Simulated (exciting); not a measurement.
# HgSe (F-43m) in exciting: notebook, part 2 of 3

exciting sodium. Earlier steps stand in the parts before.

### 3 Band structure, PBE

The input, run_exciting.py:

```python
import subprocess
import xml.etree.ElementTree as ET
from ase.io import read
from ase.units import Bohr

atoms = read("POSCAR")
rmt = {'Hg': 2.3, 'Se': 2.0}  # bohr
tasks = """
<groundstate do="fromscratch" ngridk="7 7 7" rgkmax="8" gmaxvr="14" lmaxapw="10" lmaxmat="10" lmaxvr="8" xctype="GGA_PBE" stype="Fermi Dirac" swidth="0.00183747" nempty="10" ValenceRelativity="iora*" epsengy="1e-07" epspot="1e-05" maxscl="60" outputlevel="normal" reducek="false"/>
<properties>
  <bandstructure>
    <plot1d>
      <path steps="120">
        <point coord="0 0 0" label="G"/>
        <point coord="0.5 0 0.5" label="X"/>
        <point coord="0.5 0.25 0.75" label="W"/>
        <point coord="0.375 0.375 0.75" label="K"/>
        <point coord="0 0 0" label="G"/>
        <point coord="0.5 0.5 0.5" label="L"/>
        <point coord="0.625 0.25 0.625" label="U"/>
        <point coord="0.5 0.25 0.75" label="W"/>
        <point coord="0.5 0.5 0.5" label="L"/>
        <point coord="0.375 0.375 0.75" label="K" breakafter="true"/>
        <point coord="0.625 0.25 0.625" label="U"/>
        <point coord="0.5 0 0.5" label="X"/>
      </path>
    </plot1d>
  </bandstructure>
  <chargedensityplot>
    <plot3d>
      <box grid="22 22 22">
        <origin coord="0 0 0"/>
        <point coord="1 0 0"/>
        <point coord="0 1 0"/>
        <point coord="0 0 1"/>
      </box>
    </plot3d>
  </chargedensityplot>
  <elfplot>
    <plot3d>
      <box grid="22 22 22">
        <origin coord="0 0 0"/>
        <point coord="1 0 0"/>
        <point coord="0 1 0"/>
        <point coord="0 0 1"/>
      </box>
    </plot3d>
  </elfplot>
  <exccplot>
    <plot3d>
      <box grid="22 22 22">
        <origin coord="0 0 0"/>
        <point coord="1 0 0"/>
        <point coord="0 1 0"/>
        <point coord="0 0 1"/>
      </box>
    </plot3d>
  </exccplot>
</properties>
"""

root = ET.Element("input")
ET.SubElement(root, "title").text = "HgSe"
structure = ET.SubElement(root, "structure", speciespath="./", tshift="false")
crystal = ET.SubElement(structure, "crystal", scale="1.0")
for vector in atoms.cell / Bohr:
    ET.SubElement(crystal, "basevect").text = " ".join(f"{x:.12f}" for x in vector)
symbols = atoms.get_chemical_symbols()
for element in dict.fromkeys(symbols):
    species = ET.SubElement(structure, "species", speciesfile=element + ".xml", rmt=str(rmt[element]))
    for symbol, position in zip(symbols, atoms.get_scaled_positions(wrap=False)):
        if symbol == element:
            ET.SubElement(species, "atom", coord=" ".join(f"{x:.12f}" for x in position))
root.extend(ET.fromstring("<tasks>" + tasks + "</tasks>"))
ET.indent(root)
ET.ElementTree(root).write("input.xml")
subprocess.run(["exciting_smp"], check=True)
```

The input, POSCAR:

```
HgSe
1.0
    0.0000000000      3.0390000000      3.0390000000
    3.0390000000      0.0000000000      3.0390000000
    3.0390000000      3.0390000000      0.0000000000
Hg Se
1 1
Direct
    0.0000000000      0.0000000000      0.0000000000
    0.7500000000      0.7500000000      0.7500000000
```

Potentials or basis: all-electron LAPW+lo, shipped species files, valence relativity iora*.

Run with:

```console
$ OMP_NUM_THREADS=1 python run_exciting.py
```

Output:

```text
================================================================================
EXCITING SODIUM started
[... 10 lines left out ...]

 Lattice vectors (cartesian) :
      0.0000000000      5.7428776964      5.7428776964
      5.7428776964      0.0000000000      5.7428776964
      5.7428776964      5.7428776964      0.0000000000

 Reciprocal lattice vectors (cartesian) :
     -0.5470415390      0.5470415390      0.5470415390
      0.5470415390     -0.5470415390      0.5470415390
      0.5470415390      0.5470415390     -0.5470415390

 Unit cell volume                           :     378.8076123930
 Brillouin zone volume                      :       0.6548184496

 Species :    1 (Hg)
     parameters loaded from                 :    Hg.xml
     name                                   :    mercury
     nuclear charge                         :     -80.00000000
     electronic charge                      :      80.00000000
     atomic mass                            :  365653.20120000
[... 47 lines left out ...]

 Number of empty states                     :      10
 Total number of valence states             :      28

 Maximum Hamiltonian size                   :     450
 Maximum number of plane-waves              :     424
 Total number of local-orbitals             :      26

 Exchange-correlation type                  :      20
[... 23 lines left out ...]
+ SCF iteration number :    1                                                  +
++++++++++++++++++++++++++++++++++++++++++++++++++++++++++++++++++++++++++++++++
 Total energy                               :    -22082.01718437
 _______________________________________________________________
 Fermi energy                               :         0.16622760
 Kinetic energy                             :     25185.89115406
 Coulomb energy                             :    -46806.21130869
 Exchange energy                            :      -455.11240406
 Correlation energy                         :        -6.58462568
[... 430 lines left out ...]
 RMS change in effective potential (target) :  0.143429E-10  ( 0.100000E-04)
 Absolute change in total energy   (target) :  0.130240E-07  ( 0.100000E-06)
 Charge distance                   (target) :  0.137831E-10  ( 0.100000E-04)

++++++++++++++++++++++++++++++++++++++++++++++++++++++++++++++++++++++++++++++++
| Convergency criteria checked for the last 2 iterations                       +
| Convergence targets achieved. Performing final SCF iteration                 +
++++++++++++++++++++++++++++++++++++++++++++++++++++++++++++++++++++++++++++++++
 Total energy                               :    -22092.08469729
 _______________________________________________________________
 Fermi energy                               :         0.16665816
 Kinetic energy                             :     25177.71522370
 Coulomb energy                             :    -46807.99586354
 Exchange energy                            :      -455.21638508
 Correlation energy                         :        -6.58767237

 DOS at Fermi energy (states/Ha/cell)       :         2.35625884

 Electron charges :
     core                                   :        80.00000000
     core leakage                           :         0.00198073
     valence                                :        34.00000000
     interstitial                           :         5.14366149
     charge in muffin-tin spheres :
                  atom     1    Hg          :        77.64025280
                  atom     2    Se          :        31.21608572
     total charge in muffin-tins            :       108.85633851
     total charge                           :       114.00000000

++++++++++++++++++++++++++++++++++++++++++++++++++++++++++++++++++++++++++++++++
[... 9 lines left out ...]
| EXCITING SODIUM stopped                                                      =
================================================================================
```

input.xml:

```text
<input>
  <title>HgSe</title>
  <structure speciespath="./" tshift="false">
    <crystal scale="1.0">
      <basevect>0.000000000000 5.742877696418 5.742877696418</basevect>
      <basevect>5.742877696418 0.000000000000 5.742877696418</basevect>
      <basevect>5.742877696418 5.742877696418 0.000000000000</basevect>
    </crystal>
    <species speciesfile="Hg.xml" rmt="2.3">
      <atom coord="0.000000000000 0.000000000000 -0.000000000000" />
    </species>
[... 34 lines left out ...]
    <elfplot>
      <plot3d>
        <box grid="22 22 22">
          <origin coord="0 0 0" />
          <point coord="1 0 0" />
          <point coord="0 1 0" />
          <point coord="0 0 1" />
        </box>
      </plot3d>
    </elfplot>
    <exccplot>
      <plot3d>
        <box grid="22 22 22">
          <origin coord="0 0 0" />
          <point coord="1 0 0" />
          <point coord="0 1 0" />
          <point coord="0 0 1" />
        </box>
      </plot3d>
    </exccplot>
  </properties>
</input>
```

Hardware: 1 thread of Intel Xeon 6975P-C (Granite Rapids), shared host.

What came out:

```yaml
Band_gap_on_the_k_mesh: none (metal or under the smearing width)
All_electrons_inside_the_program's_atomic_spheres: Hg 77.64; Se 31.22 (radii Hg 2.3, Se 2.0 bohr)
```

Levels at the corners of the path, in eV from the Fermi level:
```tsv
point	band 15	band 16	band 17	band 18	band 19	band 20
Γ	-0.98	-0.04	-0.04	-0.04	5.46	5.46
X	-5.14	-2.35	-2.35	2.75	2.97	8.43
W	-5.35	-2.79	-2.47	3.58	5.11	6.06
K	-5.31	-2.94	-1.93	2.90	4.45	7.94
Γ	-0.98	-0.04	-0.04	-0.04	5.46	5.46
L	-5.57	-1.02	-1.02	1.08	6.23	6.23
U	-5.31	-2.94	-1.93	2.90	4.45	7.94
W	-5.35	-2.79	-2.47	3.58	5.11	6.06
L	-5.57	-1.02	-1.02	1.08	6.23	6.23
K	-5.31	-2.94	-1.93	2.90	4.45	7.94
U	-5.31	-2.94	-1.93	2.90	4.45	7.94
X	-5.14	-2.35	-2.35	2.75	2.97	8.43
```

Caveat: spin-orbit coupling is left out, which moves the levels of the heavy elements.

(Continued in part 3 of 3.)
